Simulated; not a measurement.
## C: a jump of N

Level of theory: DFT PBE+D3(BJ), scalar-relativistic, plane waves, PAW. Settings: 420 eV cutoff, 4×4×4 k-mesh, Gaussian smearing of 0.10 eV, no spin polarisation.

In a supercell of 32 host sites, N trades places with a neighbouring C vacancy, moving 1.66 Å between the relaxed ends. Climbing-image nudged elastic band at fixed cell with images 0 (start) to 6 (end), the path measured over all atoms, converged to 0.05 eV/Å; the order of the saddle wasn't checked, and the small cell leaves errors of about a tenth of an eV.

A cell with an odd number of electrons and no spin polarisation is a metal by construction and may be lower with spin.

Command:

```bash
dft run input.yaml --threads 4 --pin off --max-ram 8192MiB --backend cpu --events-out ev --progress --plain --runs-dir out
```

Input:

```yaml
crystal:
  lattice:
    - [0.0, 0.0, 7.134852261]
    - [1.232369048, 6.4035774147, 3.5674261305]
    - [-6.1618452403, 2.1345258048, 3.5674261305]
  atoms:
    - { symbol: "N", position: [0.0, 0.3471727891, 0.6528272109] }
    - { symbol: C, position: [0.5, 0.3340325455, 0.6659674545] }
    - { symbol: C, position: [0.2496591797, 0.5842786168, 0.9164030239] }
    - { symbol: C, position: [0.7558807248, 0.5768946943, 0.911343856] }
    - { symbol: C, position: [0.893206671, 0.1826047389, 0.0309819192] }
    - { symbol: C, position: [0.3743601008, 0.2080623262, 0.0432174722] }
    - { symbol: C, position: [0.1254990541, 0.4605581493, 0.2884437425] }
    - { symbol: C, position: [0.6309702403, 0.4531786825, 0.284880837] }
    - { symbol: C, position: [0.8745009459, 0.7115562575, 0.5394418507] }
    - { symbol: C, position: [0.3690297597, 0.715119163, 0.5468213175] }
    - { symbol: C, position: [0.106793329, 0.9690180808, 0.8173952611] }
    - { symbol: C, position: [0.6256398992, 0.9567825278, 0.7919376738] }
    - { symbol: C, position: [0.0, 0.8276950576, 0.1723049424] }
    - { symbol: C, position: [0.5, 0.8321622173, 0.1678377827] }
    - { symbol: C, position: [0.2441192752, 0.088656144, 0.4231053057] }
    - { symbol: C, position: [0.7503408203, 0.0835969761, 0.4157213832] }
    - { symbol: C, position: [0.1192983808, 0.3025695108, 0.4588337275] }
    - { symbol: C, position: [0.6262875391, 0.2915374981, 0.4558874236] }
    - { symbol: C, position: [0.3737124609, 0.5441125764, 0.7084625019] }
    - { symbol: C, position: [0.8807016192, 0.5411662725, 0.6974304892] }
    - { symbol: C, position: [0.5, 0.1662378938, 0.8337621062] }
    - { symbol: C, position: [0.2505526473, 0.4171015244, 0.0817931809] }
    - { symbol: C, position: [0.7651288917, 0.4004680884, 0.0692741282] }
    - { symbol: C, position: [0.0, 0.6662727687, 0.3337272313] }
    - { symbol: C, position: [0.5, 0.6663858862, 0.3336141138] }
    - { symbol: C, position: [0.2348711083, 0.9307258718, 0.5995319116] }
    - { symbol: C, position: [0.7494473527, 0.9182068191, 0.5828984756] }
    - { symbol: C, position: [0.1221489862, 0.7923541431, 0.9633478846] }
    - { symbol: C, position: [0.628078453, 0.7860082461, 0.9578348479] }
    - { symbol: C, position: [0.371921547, 0.0421651521, 0.2139917539] }
    - { symbol: C, position: [0.8778510138, 0.0366521154, 0.2076458569] }
basis:
  ecutwfc: 420
  xc_grid: 2
kpoints:
  mp_grid: { grid: [4, 4, 4], shift: [0.0, 0.0, 0.0] }
hamiltonian:
  xc: pbe
  dispersion: d3bj
scf:
  occupations: { method: gaussian, width: 0.1 }
output:
  forces: true
neb:
  images: 5
  f_tol: 0.05
  max_iterations: 70
  order_check: false
  final_atoms:
    - { symbol: "N", position: [0.0, 0.1528272683, 0.8471727317] }
    - { symbol: C, position: [0.5, 0.3337621249, 0.6662378751] }
    - { symbol: C, position: [0.2505526162, 0.5817932532, 0.9171015145] }
    - { symbol: C, position: [0.7651286567, 0.5692743733, 0.9004683134] }
    - { symbol: C, position: [0.8807016246, 0.1974305196, 0.0411662311] }
    - { symbol: C, position: [0.3737124692, 0.2084624389, 0.0441126227] }
    - { symbol: C, position: [0.1221491292, 0.4633477715, 0.29235397] }
    - { symbol: C, position: [0.6280784747, 0.4578348249, 0.2860082257] }
    - { symbol: C, position: [0.8778508708, 0.70764603, 0.5366522285] }
    - { symbol: C, position: [0.3719215253, 0.7139917743, 0.5421651751] }
    - { symbol: C, position: [0.1192983754, 0.9588337689, 0.8025694804] }
    - { symbol: C, position: [0.6262875308, 0.9558873773, 0.7915375611] }
    - { symbol: C, position: [0.0, 0.8337272788, 0.1662727212] }
    - { symbol: C, position: [0.5, 0.8336140785, 0.1663859215] }
    - { symbol: C, position: [0.2348713433, 0.0995316866, 0.4307256267] }
    - { symbol: C, position: [0.7494473838, 0.0828984855, 0.4182067468] }
    - { symbol: C, position: [0.1067936376, 0.3173949578, 0.4690177669] }
    - { symbol: C, position: [0.6256399239, 0.2919376724, 0.4567824799] }
    - { symbol: C, position: [0.3743600761, 0.5432175201, 0.7080623276] }
    - { symbol: C, position: [0.8932063624, 0.5309822331, 0.6826050422] }
    - { symbol: C, position: [0.5, 0.1659674001, 0.8340325999] }
    - { symbol: C, position: [0.2496591908, 0.41640296, 0.0842786585] }
    - { symbol: C, position: [0.7558806486, 0.4113439159, 0.0768947869] }
    - { symbol: C, position: [0.0, 0.6723047893, 0.3276952107] }
    - { symbol: C, position: [0.5, 0.6678378068, 0.3321621932] }
    - { symbol: C, position: [0.2441193514, 0.9231052131, 0.5886560841] }
    - { symbol: C, position: [0.7503408092, 0.9157213415, 0.58359704] }
    - { symbol: C, position: [0.1254990708, 0.7884438206, 0.9605580379] }
    - { symbol: C, position: [0.6309701586, 0.7848808512, 0.9531788316] }
    - { symbol: C, position: [0.3690298414, 0.0468211684, 0.2151191488] }
    - { symbol: C, position: [0.8745009292, 0.0394419621, 0.2115561794] }
```

Course of the band:

```tsv
iteration	largest band force (eV/Å)	climbing image	energies over image 0 (eV)
1	3.870	none	0.000 1.342 4.505 6.427 4.505 1.342 0.000
2	2.079	none	0.000 0.923 3.761 5.669 3.761 0.923 0.000
3	1.839	none	0.000 0.704 3.035 4.714 3.035 0.704 0.000
4	1.409	none	0.000 0.604 3.003 4.508 3.003 0.604 0.000
5	0.303	3	0.000 0.622 3.004 4.402 3.004 0.622 0.000
6	0.211	3	0.000 0.617 3.004 4.396 3.004 0.617 0.000
7	0.028	3	0.000 0.619 2.997 4.391 2.997 0.619 0.000
```

Final band:

| image | path (Å) | E − E(0) (eV) | N x (Å) | N y (Å) | N z (Å) | force on N (eV/Å) |
| --- | --- | --- | --- | --- | --- | --- |
| 0 | 0.00 | 0.000 | -3.595 | 3.617 | 3.567 | 0.01 |
| 1 | 0.38 | 0.619 | -3.742 | 3.532 | 3.567 | 3.11 |
| 2 | 0.75 | 2.997 | -4.012 | 3.376 | 3.567 | 7.07 |
| 3 | 1.13 | 4.391 | -4.313 | 3.202 | 3.567 | 0.00 |
| 4 | 1.51 | 2.997 | -4.615 | 3.028 | 3.567 | 7.07 |
| 5 | 1.88 | 0.619 | -4.885 | 2.872 | 3.567 | 3.11 |
| 6 | 2.26 | 0.000 | -5.032 | 2.787 | 3.567 | 0.01 |

Barrier 4.39 eV. Time: 9.1 min on 4 threads of AMD EPYC 9R45 96-Core Processor (Zen 5) (shared host), peak memory 4.2 GiB.